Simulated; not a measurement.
Runs of the program on VO2. The typed cell holds 12 atoms: a = 2.933 Å, b = 7.360 Å, c = 7.415 Å, α = 88.48°, β = 80.02°, γ = 81.12°. The cell comes from a database or a generator and needn't be the stable form of this composition.

```tsv
task	level	cell	cutoff (eV)	points for each segment of the path	gap on the mesh (eV)	pressure (GPa)	moment (μB)	relaxed volume (Å³/atom)	largest force (eV/Å)
relaxation of cell and atoms	revPBE	relaxed	420	-	-	0.0	4.00	(a)	0.01
relaxation of cell and atoms	RPBE	relaxed	420	-	none	0.0	4.00	12.52	-
band structure	r2SCAN	as given	500	10	none	-10.6	4.00	-	(b)
relaxation of cell and atoms	BLYP	relaxed	420	-	none	0.0	4.00	12.64	-
```

Alike in all rows: potentials or basis built-in PAW; spin collinear, ferromagnetic start; k mesh 9 × 4 × 4; smearing fermi-dirac 0.05 eV.

Question: Estimate the missing entries.

Answer: (a) 12.42; (b) 0.89.

Caveats: the PAW data sets come from PBE, with cores solved anew for the run's functional, which leaves a small shift of forces and pressure; the plane-wave basis is chosen anew once the cell has moved, so the energies of steps on either side of that aren't comparable (some runs); semilocal functionals often make such compounds metallic where correlation or magnetic order opens a gap, which also shifts bond lengths (some runs); the magnetic or orbital state may not be the lowest (some runs).

A gap of «none» marks a metal or a gap under the smearing width.

Runs at the PBE level aren't shown here.

Wall times with 12 atoms in the input: r2SCAN band structure, 4.4 min; RPBE cell relaxation, 13 min; revPBE cell relaxation, 13 min; BLYP cell relaxation, 14 min. They ran on 4 threads of Intel Xeon at 2.5 GHz (Skylake/Cascade Lake). This isn't a like-for-like benchmark. The hosts were shared, so the times are rough. The program was a development build.
